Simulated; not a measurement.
Relaxed bulk TaN:

Space group P6/mmm (No. 191). a = 5.205 Å, b = 5.205 Å, c = 2.904 Å, α = 90.00°, β = 90.00°, γ = 120.00°
```tsv
atom	site	symmetry	x	y	z
Ta	1a	6/mmm	0.0000	0.0000	0.0000
Ta	2d	-6m2	0.3333	0.6667	0.5000
N	3f	mmm	0.5000	0.0000	0.0000
```

Miller indices refer to the conventional cell of P6/mmm (No. 191), a = 5.205 Å, b = 5.205 Å, c = 2.904 Å, α = 90.00°, β = 90.00°, γ = 120.00°.

Consider the (001) slab of 8 planes, 10.2 Å thick with 15 Å of vacuum as cut; outer planes TaN3 (top) and Ta (bottom), all atoms relaxed.

Theory: DFT PBEsol, scalar-relativistic, plane waves, PAW. Settings: cutoff 420 eV, Γ-centred mesh 9×9×1 on the computed 24-atom cell, Gaussian smearing of 0.10 eV; no spin polarisation. A dipole correction removes the field between periodic images along c.

The work function read from the bulk's Fermi level differs by 0.30 eV, so the slab's middle doesn't match the bulk reference (too thin, or relaxed to another structure or magnetic state).

Task: Predict the surface energy (mean of both faces).

Result: 4.04 J/m².

Task: Predict the work function.

Result: 4.97 eV (top), 4.46 eV (bottom).

Task: Estimate the dipole of the slab along +c, per cell.

Result: -0.07 e·Å.

Task: The top two planes lie 1.452 Å apart in the bulk. How does relaxation change this?

Result: The spacing becomes 1.206 Å (-16.9 %), and the top plane rumples by 0.117 Å.

Spin-orbit coupling is left out, which matters for the bands of heavy elements.

The reference crystal is a form of TaN, which isn't its usual structure.

Wall times, where recorded: PBEsol single point (2 runs, 6 to 24 atoms), 4.9 to 71 s each on 2 threads of Arm Neoverse V1; PBEsol cell relaxation (6 atoms), 5.1 min on one thread of Intel Xeon at 2.5 GHz (Skylake/Cascade Lake); PBEsol relaxation (24 atoms), 8.8 min on 2 threads of Arm Neoverse V1. The times give a sense of scale, and aren't a controlled comparison. The hosts were shared with other jobs. The program was a development build.
